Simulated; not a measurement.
# TiAu under changes of volume

One of the cells (16.840 Å³/atom); the others are scaled copies at fixed shape and fractional positions:

```xyz
4
Lattice="3.3223 0.0000 0.0000 0.0000 3.3223 0.0000 0.0000 0.0000 6.1029" Properties=species:S:1:pos:R:3 pbc="T T T"
Au    1.6611    0.0000    3.9038
Au    0.0000    1.6611    2.1992
Ti    1.6611    0.0000    0.8270
Ti    0.0000    1.6611    5.2760
```

Measurements of this composition are mostly on another form, of space group No. 51.

```yaml
Program: an electronic-structure code
Functional: PBEsol
Potentials_or_basis: built-in PAW
Cutoff: "420 eV (not typed: the program's choice for these potentials)"
k_mesh: 8 × 8 × 5
Occupations: fermi-dirac, width 0.05 eV
Spin: no spin polarisation
```

| volume (Å³/atom) | energy over the lowest point (meV/atom) | pressure (GPa) | largest force (eV/Å) |
| --- | --- | --- | --- |
| 15.830 | ? | ? | ? |
| 16.167 | 2.25 | 2.9 | 0.091 |
| 16.503 | 0.00 | -0.6 | 0.037 |
| 16.840 | 4.66 | -3.7 | 0.020 |
| 17.177 | 15.46 | -6.5 | 0.065 |
| 17.514 | 31.70 | -8.9 | 0.103 |
| 17.851 | 52.75 | -11.1 | 0.136 |

Question: What does the run at 15.830 Å³/atom give?

Answer: Energy over the lowest point 12.29 meV/atom; pressure 6.8 GPa; largest force 0.160 eV/Å.

Worked out: A Birch-Murnaghan fit of order 3 (a polynomial in V^(-2/3)) to the other rows has its minimum at 16.44 Å³/atom with B0 = V·E''(V) = 164 GPa and B' = 4.9 at fixed shape and positions, which overstates the stiffness. It gives 12.32 meV/atom at 15.830 Å³/atom, against the run's 12.29, and -dE/dV = 6.8 GPa, against 6.8.

Energies are extrapolated to zero smearing.

Caveats: the PAW data sets come from PBE, with cores solved anew for the run's functional, which leaves a small shift of forces and pressure.

Timing: 7 timed runs behind this (PBEsol single point; inputs of 4 atoms) took 3.4 to 4.6 s of wall time each (median 3.8 s), on one thread of Intel Xeon at 2.3 GHz. Launch command: `dft run input.yaml --threads 1 --pin off --max-ram 3584MiB --backend cpu --events-out ev --progress --plain --runs-dir out`. The hosts were shared, and the program was a development build.
